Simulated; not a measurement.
GaAs:

```
As Ga
1.0
     2.67506    0.00000    0.00000
     0.00000    5.26948    0.00000
     0.00000    0.00000    2.82210
As Ga
1 1
Direct
  0.00000 0.00000 0.00061
  0.00000 0.50000 0.64939
```

Measurements of this composition are mostly on another form, of space group No. 216.

* Program: an electronic-structure code
* Task: relaxation of cell and atoms
* Functional: HSEsol
* Potentials or basis: built-in PAW
* Cutoff: 420 eV (not typed: the program's choice for these potentials)
* k mesh: 5 × 3 × 5
* Occupations: fermi-dirac, width 0.05 eV
* Spin: no spin polarisation

At the start: volume 19.89 Å³/atom.

Problem. Where does the relaxation end?

Solution. It ends after 7 steps and the volume is 18.50 Å³/atom (-7.0 %); space group Pmm2 (No. 25, to 0.05 Å).

Step by step:
| step | energy change (eV) | largest force (eV/Å) | volume (Å³) |
| --- | --- | --- | --- |
| 1 | 0.0000 | 0.0681 | 39.78 |
| 2 | -0.2122 | 0.0381 | 37.69 |
| 3 | -0.2256 | 0.0090 | 36.38 |
| 4 | -0.2305 | 0.0062 | 37.16 |
| 5 | -0.2309 | 0.0051 | 36.99 |
| 6 | -0.2309 | 0.0010 | 37.01 |
| 7 | -0.2297 | 0.0010 | 37.01 |

Final structure:
```yaml
crystal:
  lattice:
    - [2.50593, 0.00000, 0.00000]
    - [0.00000, 5.04393, 0.00000]
    - [0.00000, 0.00000, 2.92777]
  atoms:
    - { symbol: As, position: [0.00000, 0.00000, 0.99336] }
    - { symbol: Ga, position: [0.00000, 0.50000, 0.65664] }
```

Caveat: the k mesh is coarse (spacing up to 0.47 Å⁻¹), so the values aren't converged, least of all with exact exchange; the plane-wave basis is chosen anew once the cell has moved, so the energies of steps on either side of that aren't comparable; the PAW data sets come from PBE, with cores solved anew for the run's functional, which leaves a small shift of forces and pressure.

Cost: the HSEsol cell relaxation behind this (2 atoms in its input) took 64 s of wall time on one NVIDIA H100 GPU, with 2 threads of AMD EPYC 7R13 (Zen 3). The host was shared with other jobs. The program was a development build.
